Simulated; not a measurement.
**Gd2Mo2C3 (C2/m): zero-pressure volume and bulk modulus with revPBE + D4**

The task here is to estimate one member of a computed series from the others.

Computed with an electronic-structure code (DFT revPBE + D4 with U = 6 eV on Gd 4f, scalar-relativistic, plane waves, PAW, unless a step's input says otherwise).

4 further runs of the same task are left out: 2 that didn't finish, 2 set aside as unsound or not needed. Runs told in other sessions of the task aren't counted.

## The system as given

It takes space group C2/m (No. 12, monoclinic). Conventional cell: a = 11.880 Å, b = 3.361 Å, c = 5.758 Å, α = 90.00°, β = 113.40°, γ = 90.00°. Gd (site symmetry m) has 5 C at 2.47 to 2.57 Å in its first shell of neighbours. Mo (site symmetry m) is surrounded by 4 C at 2.06 to 2.15 Å. C (site symmetry m) has 3 Mo at 2.10 to 2.15 Å and 3 Gd at 2.47 to 2.57 Å in its first shell of neighbours. Around C (site symmetry 2/m) lie 2 Mo at 2.06 Å and 4 Gd at 2.57 Å.

Coordinates:

```
CELL_PARAMETERS angstrom
5.94006 -1.68034 -0.01412
5.94006 1.68034 -0.01412
-2.27358 0.00000 5.28963
ATOMIC_POSITIONS crystal
Gd 0.39151 0.39151 0.18042
Gd 0.60849 0.60849 0.81958
Mo 0.15833 0.15833 0.32466
Mo 0.84167 0.84167 0.67534
C 0.24971 0.24971 0.73057
C 0.75029 0.75029 0.26943
C 0.00000 0.00000 0.00000
```

An earlier run on this cell at PBE+U (U_eff = 6 eV on Gd 4f) gave 1.99 GPa at 15.070 Å³/atom (8×8×4 mesh), metallic, spin moments in the atoms' spheres Gd 6.94, -6.94 μB. The large moments point both ways and cancel.

The first run:

Input file input.yaml:

```yaml
crystal:
  lattice:
    - [5.9400590526, -1.6803362165, -0.0141205745]
    - [5.9400590526, 1.6803362165, -0.0141205745]
    - [-2.2735805075, 0.0, 5.289633138]
  atoms:
    - { symbol: Gd, position: [0.3915093044, 0.3915093044, 0.1804232783], spin: 7.64 }
    - { symbol: Gd, position: [0.6084907382, 0.6084907382, 0.8195767917], spin: -7.64 }
    - { symbol: Mo, position: [0.1583255299, 0.1583255299, 0.3246585993] }
    - { symbol: Mo, position: [0.8416744237, 0.8416744237, 0.675341352] }
    - { symbol: C, position: [0.2497069381, 0.2497069381, 0.7305685623] }
    - { symbol: C, position: [0.7502930697, 0.7502930697, 0.2694314491] }
    - { symbol: C, position: [-3.9e-09, -3.9e-09, -3.27e-08] }
basis:
  ecutwfc: 420
  ecutrho_ratio: 4
kpoints:
  mp_grid: { grid: [8, 8, 4] }
hamiltonian:
  xc: revpbe
  dispersion: d4
  hubbard: { sites: [{ species: Gd, l: f, u_eff: 6.0 }] }
scf:
  occupations: { method: gaussian, width: 0.05 }
  lower_state_search: "off"
output:
  forces: true
  stress: true
  eigenvalues: true
  populations: true
magnetization:
  spin_polarized: true
relax:
  f_tol: 0.02
  max_steps: 40
  cell: { stress_tol: 0.2, fix: [volume] }
checkpoint:
  read: start.run
  write: ck
  compress: false
  write_wavefunctions: false
  write_every: 100000
```

start.run holds the state of a PBE+U run on this cell.

Run with:

```bash
dft run input.yaml --threads 8 --pin off --max-ram 12288MiB --backend cpu --events-out ev --progress --plain --runs-dir out
```

Among the steps run: At the given cell; Stepping to 14.788 Å³/atom; Volume × 0.98 of the new zero; Volume × 1.02 of the new zero; Volume × 0.96 of the new zero.

One of the session's tables, all rows but one given; the rest of the session is left out.

It belongs to the step «Energy and pressure against volume». 

```
volume (Å³/atom)  energy (meV/atom)  pressure (GPa)
          14.197              12.51            7.01
          14.493                  ?               ?
          14.788               0.00            0.03
          15.084               2.74           -2.95
```

**Question.** Estimate the row for volume (Å³/atom) = 14.493.

Worked estimate for «energy (meV/atom)». A straight line through the neighbours (14.197, 12.51) and (14.788, 0.00) gives 12.51 + (0.00 − 12.51) × (14.493 − 14.197) / (14.788 − 14.197) = 6.24; a parabola fitted to 3 rows on both sides gives 3.25.

As computed: energy (meV/atom): 3.04; pressure (GPa): 3.33. In «energy (meV/atom)» the line misses by +3.20 and the parabola by +0.21.

To keep in mind: Warnings in the runs' records: filled band counts differ across k points.

Run times: 6 of the runs behind this (inputs of 7 atoms) took 42 s to 1.7 min of wall time each (median 96 s), on 8 threads of Arm Neoverse V2. Of these: PBE+U fixed-volume relaxation, 52 s. The hosts were shared with other jobs. The program was a development build.
